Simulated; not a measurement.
AlAu2 under changes of volume

One of the cells (16.388 Å³/atom); the others are scaled copies at fixed shape and fractional positions:

```
CELL_PARAMETERS angstrom
-1.67151 1.67151 4.39908
1.67151 -1.67151 4.39908
1.67151 1.67151 -4.39908
ATOMIC_POSITIONS crystal
Au 0.34373 0.34373 0.00000
Au 0.65627 0.65627 0.00000
Al 0.00000 0.00000 0.00000
```

The cell comes from a database or a generator and needn't be the stable form of this composition.

- Program: an electronic-structure code
- Functional: PBE
- Potentials or basis: built-in PAW
- Cutoff: 420 eV (not typed: the program's choice for these potentials)
- k mesh: 11 × 11 × 11
- Occupations: fermi-dirac, width 0.05 eV
- Spin: no spin polarisation

| volume (Å³/atom) | energy over the lowest point (meV/atom) | pressure (GPa) | largest force (eV/Å) |
| --- | --- | --- | --- |
| 15.405 | 61.32 | 15.2 | 0.125 |
| 15.732 | 34.75 | 11.0 | 0.088 |
| 16.060 | 16.31 | 7.2 | 0.054 |
| 16.388 | 5.01 | 4.0 | 0.022 |
| 16.716 | 0.00 | 1.1 | 0.007 |
| 17.043 | 0.50 | -1.5 | 0.033 |
| 17.371 | ? | ? | ? |

Q: What does the run at 17.371 Å³/atom give?

A: Energy over the lowest point 5.84 meV/atom; pressure -3.7 GPa; largest force 0.058 eV/Å.

Worked out: A Birch-Murnaghan fit of order 3 (a polynomial in V^(-2/3)) to the other rows has its minimum at 16.85 Å³/atom with B0 = V·E''(V) = 131 GPa and B' = 5.9 at fixed shape and positions, which overstates the stiffness. It gives 5.80 meV/atom at 17.371 Å³/atom, against the run's 5.84, and -dE/dV = -3.7 GPa, against -3.7.

Energies are extrapolated to zero smearing.

Timing: 7 timed runs behind this (PBE single point; inputs of 3 atoms) took 3.5 to 6 s of wall time each (median 4 s), on 2 threads of Arm Neoverse V1. Launch command: `dft run input.yaml --threads 2 --pin off --max-ram 5120MiB --backend cpu --events-out ev --progress --plain --runs-dir out`. The hosts were shared, and the program was a development build.
